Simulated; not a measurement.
Ideal shear of a crystal plane in MoSe2

These are results of DFT PBE+D3(BJ), scalar-relativistic, plane waves, PAW, not measurements. The runs took a 420 eV cutoff, a Γ-centred 9×9×2 mesh and Gaussian smearing (0.05 eV). No spin polarisation. Energies are free energies at this smearing, counted from the undisturbed cell; pressure is positive in compression.

The undisturbed cell (relaxed at this level):

```
Mo Se
1.0
    -3.27620    0.00000    0.00000
    -1.63810   -2.83727    0.00000
     0.00000    0.00000   12.73177
Mo Se
2 4
Direct
  0.33333 0.33333 0.56575
  0.66667 0.66667 0.06575
  0.33333 0.33333 0.93423
  0.66667 0.66667 0.43423
  0.33333 0.33333 0.19727
  0.66667 0.66667 0.69727
```

The cut lies on the cell's a–b face, a (0 0 1) plane (indices in the standard cell, whose axes needn't be the Cartesian ones shown) of area 9.30 Å², between layers 1.67 Å apart. Vector c is tilted by f times 1·a + 1·b (length 5.675 Å) with the atoms' Cartesian places fixed: one unrelaxed fault a cell. The traction is dγ/du, the slope of γ against the slip u in Å.

```csv
f,γ (mJ/m²),traction (GPa)
0.0000,0,0.0
0.0833,1243,43.8
0.1667,2934,9.5
0.2500,2034,-30.2
0.3333,1178,-0.1
0.4167,2609,67.1
0.5000,7706,142.5
0.5833,15249,156.3
0.6667,19550,-0.1
0.7500,15238,-156.4
0.8333,7623,-147.6
0.9167,1876,-83.4
```

**Question.** Read off the first barrier and the stress needed to climb it, and compare with Frenkel's sinusoid.

**Answer.** The traction changes sign between f = 0.167 and 0.250, so by linear interpolation the first maximum lies at f = 0.187, a slip of 1.06 Å, with γ ≈ 2934 mJ/m², which stands in for the unstable fault energy γ_us, and the steepest sampled slope before it is 43.8 GPa. A sinusoid γ = γ_us sin²(πu/λ) with its maximum there has λ = 2.12 Å and a largest slope πγ_us/λ = 43.5 GPa (1 mJ/m² per Å = 0.01 GPa).

**Question.** Is there a metastable fault on this line?

**Answer.** The samples dip to a local minimum of 1178 mJ/m² at f = 0.333. If it survives relaxation and slip across the line, it is a planar fault that lets a dislocation split into partials, more widely the lower its energy (an antiphase boundary, where the slip puts unlike atoms in each other's places).

The cut is rigid; relaxing the faces lowers these energies and usually the stresses.

The gap closes along the scan, which can put kinks into the curve.

Cost: 12 runs of about 2.7 core-minutes in all, on Intel Xeon 6975P-C (Granite Rapids) (shared hosts).